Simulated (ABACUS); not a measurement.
This ABACUS 3.10.1 run on Th needs a look.

File INPUT:

```
INPUT_PARAMETERS
suffix              Th
calculation         scf
basis_type          lcao
pseudo_dir          ./
orbital_dir         ./
symmetry            1
dft_functional      LDA_X+LDA_C_PW
ecutwfc             123
pseudo_rcut         7
nspin               2
nbands              25
ks_solver           genelpa
smearing_method     tetra
smearing_sigma      0.00367493
scf_thr             1e-07
scf_nmax            100
mixing_type         broyden
mixing_beta         0.4
cal_force           1
cal_stress          1
out_mul             1
out_chg             1
```

STRU

```
ATOMIC_SPECIES
Th 232.0377 Th.upf

NUMERICAL_ORBITAL
Th_confined-atom_8au_4s3p3d2f.orb

LATTICE_CONSTANT
1.8897261246

LATTICE_VECTORS
-2.0550000000 2.0550000000 2.0550000000
2.0550000000 -2.0550000000 2.0550000000
2.0550000000 2.0550000000 -2.0550000000

ATOMIC_POSITIONS
Cartesian

Th
0.0
1
0.0000000000 0.0000000000 0.0000000000 1 1 1 mag 0
```

File KPT:

```
K_POINTS
0
Gamma
8 8 8 0 0 0
```

Potentials or basis: PseudoDojo NC SR 0.4.1 LDA standard, unnamed-code NC actinides, DZP LCAO (the cutoffs set its grid).

Command:

```bash
$ OMP_NUM_THREADS=4 abacus > log
```

running log:

```text
ABACUS v3.10.1

               Atomic-orbital Based Ab-initio Computation at UStc

 !!!!!!!!!!!!!!!!!!!!!!!!!!!!!!!!!!!!!!!!!!!!!!!!!!!!!!!!!
                         NOTICE
 !!!!!!!!!!!!!!!!!!!!!!!!!!!!!!!!!!!!!!!!!!!!!!!!!!!!!!!!!

 The parameter smearing_method must be 'gauss', 'gaussian', 'fd', 'fermi-dirac', 'fixed', 'mp', 'mp2', 'mp3marzari-vanderbilt', 'cold' or 'mv'!
 CHECK IN FILE : OUT.Th/warning.log

 !!!!!!!!!!!!!!!!!!!!!!!!!!!!!!!!!!!!!!!!!!!!!!!!!!!!!!!!!
                         NOTICE
 !!!!!!!!!!!!!!!!!!!!!!!!!!!!!!!!!!!!!!!!!!!!!!!!!!!!!!!!!
```

**Question.** Diagnose the run.

**Answer.** The input was rejected before any iteration. The input holds a flaw that was put in on purpose: unknown smearing name (smearing_method = tetra).

Run time: a run of the ABACUS calculation behind this lasted 0.21 s of wall time on 4 threads of Intel Xeon Platinum 8259CL (Skylake/Cascade Lake). The host was shared with other jobs.
